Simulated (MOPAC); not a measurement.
Settings test, MOPAC on SrHfN2

Simulated with MOPAC 23.2.5. This is a test of settings. The cell began as a database structure and was relaxed with r2SCAN in plane waves (unnamed code). It may be hypothetical. All runs are without spin polarisation.

It is trigonal, R-3m (No. 166); a = 3.341 Å, c = 17.711 Å in the conventional setting, 14.27 Å³ an atom. Sr has 6 N at 2.63 Å; Hf has 6 N at 2.26 Å; N has 3 Hf at 2.26 Å and 3 Sr at 2.63 Å.

The base run uses PM7 on a cluster of 108 atoms.

```
PM7 1SCF GRADIENTS AUX(PRECISION=6) THREADS=1
crystal as a cluster of 3x3x1 conventional cells

Sr 0.000000 1 0.000000 1 0.000000 1
Hf 0.000000 1 -0.000000 1 8.855629 1
N -0.000000 1 -0.000000 1 4.123229 1
N -0.000000 1 -0.000000 1 13.588028 1
Sr -1.670599 1 2.893563 1 0.000000 1
Hf -1.670599 1 2.893563 1 8.855629 1
N -1.670599 1 2.893563 1 4.123229 1
N -1.670599 1 2.893563 1 13.588028 1
Sr -3.341199 1 5.787126 1 0.000000 1
Hf -3.341199 1 5.787126 1 8.855629 1
N -3.341199 1 5.787126 1 4.123229 1
N -3.341199 1 5.787126 1 13.588028 1
Sr 3.341199 1 0.000000 1 0.000000 1
Hf 3.341199 1 -0.000000 1 8.855629 1
N 3.341199 1 -0.000000 1 4.123229 1
N 3.341199 1 -0.000000 1 13.588028 1
Sr 1.670599 1 2.893563 1 0.000000 1
Hf 1.670599 1 2.893563 1 8.855629 1
N 1.670599 1 2.893563 1 4.123229 1
N 1.670599 1 2.893563 1 13.588028 1
Sr 1.670599 1 0.964521 1 5.903752 1
Hf 1.670599 1 0.964521 1 14.759381 1
[... 72 lines left out ...]
N 6.682398 1 1.929042 1 15.930734 1
N 6.682398 1 1.929042 1 7.684276 1
Sr 5.011798 1 6.751647 1 5.903752 1
Hf 5.011798 1 6.751647 1 14.759381 1
N 5.011798 1 6.751647 1 10.026981 1
N 5.011798 1 6.751647 1 1.780523 1
Sr 5.011798 1 4.822605 1 11.807505 1
Hf 5.011798 1 4.822605 1 2.951876 1
N 5.011798 1 4.822605 1 15.930734 1
N 5.011798 1 4.822605 1 7.684276 1
Sr 3.341199 1 7.716168 1 11.807505 1
Hf 3.341199 1 7.716168 1 2.951876 1
N 3.341199 1 7.716168 1 15.930734 1
N 3.341199 1 7.716168 1 7.684276 1
Tv 10.023597 1 0.000000 1 0.000000 1
Tv -5.011798 1 8.680689 1 0.000000 1
Tv 0.000000 1 -0.000000 1 17.711257 1
```

Command: `mopac run.mop`. It took 46 s on 1 thread of Arm Neoverse V2, with other jobs on the host, peak memory 0.073 GiB.

It converged with a gap of 4.97 eV. MOPAC's gap is a Hartree-Fock orbital gap, usually far wider than a measured one, and its energy is the heat of formation.

Each further run moved one setting: method (Hamiltonian); ITRY (limit on SCF cycles); cluster (size of the cluster in conventional cells). Changes are from the base run, which isn't itself converged in every setting; energies of another Hamiltonian, functional, basis or charge aren't compared.

```csv
setting,how it ended,gap change (eV),energy change (meV/atom),time (s)
method = PM6-D3H4,converged,-2.51,–,71
method = MNDOD,refused,–,–,0.04
method = PM6-ORG,refused,–,–,0.04
method = RM1,refused,–,–,0.04
ITRY = 3 (poor on purpose),not converged,–,–,2
cluster = 1x1x1 (poor on purpose),refused,–,–,0.04
```

With method = MNDOD nothing was computed: the Hamiltonian has no parameters for an element here. With method = PM6-ORG nothing was computed: the Hamiltonian has no parameters for an element here. With method = RM1 nothing was computed: the Hamiltonian has no parameters for an element here. With ITRY = 3 the cycle ended unconverged. With cluster = 1x1x1 nothing was computed: the program stopped at its input check.

The end of the log, shortened, for method = MNDOD:

```
  N: (MNDO): M.J.S. DEWAR, W. THIEL, J. AM. CHEM. SOC., 99, 4899, (1977)
 DATA ARE NOT AVAILABLE FOR ELEMENT NO. 38
 DATA ARE NOT AVAILABLE FOR ELEMENT NO. 72
          SOME ELEMENTS HAVE BEEN SPECIFIED FOR WHICH
          NO PARAMETERS ARE AVAILABLE.  CALCULATION STOPPED.
          Parameters for some elements are missing
           Empirical Formula: N54 Sr27 Hf27  =   108 atoms
 *     Error and normal termination messages reported in this calculation     *
 * Parameters for some elements are missing                                   *
 * JOB ENDED NORMALLY                                                         *
 TOTAL JOB TIME:             0.00 SECONDS
 == MOPAC DONE ==
```

Spin-orbit coupling is left out.
